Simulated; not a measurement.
CoH (Fm-3m); spiral at 0.5 of the way from Γ to K.

```
Co H
1.0
     0.00000    1.84296    1.84296
     1.84296    0.00000    1.84296
     1.84296    1.84296    0.00000
Co H
1 1
Cartesian
  0.0000 0.0000 0.0000
  1.8430 1.8430 1.8430
```

The source of the geometry is a structure from the Materials Project; atoms and cell stay fixed.

Settings: PBE, 16×16×16 k mesh, Fermi–Dirac smearing of 0.05 eV, spiral q = (0.1875, 0.1875, 0.3750), mesh shifted by (0.5, 0.5, 0.0) steps. PAW means the program on its default frozen-core files. Site moments are integrated in spheres about the atoms. Start moments (μB): Co1 1.2.

Iteration by iteration:

```tsv
iteration	Harris–Foulkes energy less the last (meV)	density residual (eV)	∫|m| (μB)
1	-5.952	7.4e-02	1.0713
2	4.563	2.2e-02	1.0730
3	9.417	2.7e-03	1.0744
4	5.910	5.7e-04	1.0758
5	3.205	1.5e-05	1.0790
6	1.319	2.6e-05	1.0863
7	0.879	9.9e-06	1.0888
8	0.542	9.8e-06	1.0901
9	0.327	2.8e-07	1.0911
10	0.189	5.2e-08	1.0918
11	0.006	4.6e-06	1.0942
12	-0.005	3.1e-05	1.0949
13	0.000	3.8e-07	1.0954
14	0.000	2.6e-08	1.0956
15	0.000	1.2e-08	1.0957
16	0.000	2.0e-10	1.0958
```

Site moments (μB): Co1 0.97, H2 -0.01. Cell moment 0.96 μB in the turning frame.

The runs typed with the search for lower states off end where their start leads. The magnetic state is the one that this cell and start allow. It needn't be the compound's measured order, which may need a larger cell or be absent.

Run time: the run behind this (2 atoms in its input) needed 61 s of wall time on 2 threads of Arm Neoverse V1, with a peak memory of 0.64 GiB. Launch command: `dft run input.yaml --threads 2 --pin off --max-ram 5120MiB --backend cpu --events-out ev --progress --plain --runs-dir out`. The host was shared, so the time is rough. The program was a development build.
